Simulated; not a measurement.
Two inputs for MgSb2O6

Cell: a Materials Project structure (computed, not necessarily an observed phase), atoms as given.

```cif
data_MgSb2O6
_symmetry_space_group_name_H-M 'P4_2/mnm'
_symmetry_Int_Tables_number 136
_cell_length_a 4.6624
_cell_length_b 4.6624
_cell_length_c 9.2637
_cell_angle_alpha 90.000
_cell_angle_beta 90.000
_cell_angle_gamma 90.000
loop_
_atom_site_label
_atom_site_type_symbol
_atom_site_symmetry_multiplicity
_atom_site_Wyckoff_symbol
_atom_site_fract_x
_atom_site_fract_y
_atom_site_fract_z
Mg Mg 2 a 0.0000 0.0000 0.0000
Sb Sb 4 e 0.5000 0.5000 0.8323
O7 O 8 j 0.6984 0.6984 0.6719
O13 O 4 f 0.3099 0.3099 0.0000
```

One atom of each set is listed.

Reference run. Computed with an electronic-structure code: DFT, PBE, plane waves and PAW, scalar-relativistic, 420 eV cutoff, Γ-centred 5×5×3 k-points, Fermi–Dirac smearing 0.02 eV.

Task: The input is changed as follows: `accuracy`: not typed → medium; `scf.n_extra_bands`: not typed → 2; `hamiltonian.xc`: pbe → revpbe. What happens to V_zz (10²¹ V/m²) and η?

Result: 

```csv
site,V_zz reference,η reference,V_zz changed,η changed
Mg,0.71,0.01,0.73,0.04
Sb,-4.19,0.27,-4.26,0.27
O7,11.62,0.82,11.70,0.82
O13,-10.43,0.93,-10.49,0.93
```

The largest change of V_zz is on O7, from 11.62 to 11.70. In per cent, |V_zz| changes by +2 on Mg, +2 on Sb, +1 on O (all sites that start above 0.5). Its pressure is 12 GPa, against 9 GPa in the reference run. SCF iterations: 7 and 7.

On the reference run: At this cell the PBE pressure is 9 GPa, so with PBE the cell would grow if it were relaxed. The entry's cell may itself be off. The largest force is 0.4 eV/Å, so the atoms aren't at the calculated equilibrium and relaxing them would move these values. Without spin–orbit coupling (the program notes it for Sb) the gradients can shift by some per cent, and by up to a factor of two, as the program warns. With these PAW files V_zz is typically within 2 to 3 % of all-electron values, but misses above 10 % occur on Sb.

Run times: of two timed runs behind this (inputs of 18 atoms), the shorter took 32 s of wall time and the longer 38 s, on one thread of Arm Neoverse N1. Launch command: `dft run input.yaml --threads 1 --pin off --max-ram 2560MiB --backend cpu --events-out ev --progress --plain --runs-dir out`. The hosts were shared, and the program was a development build.
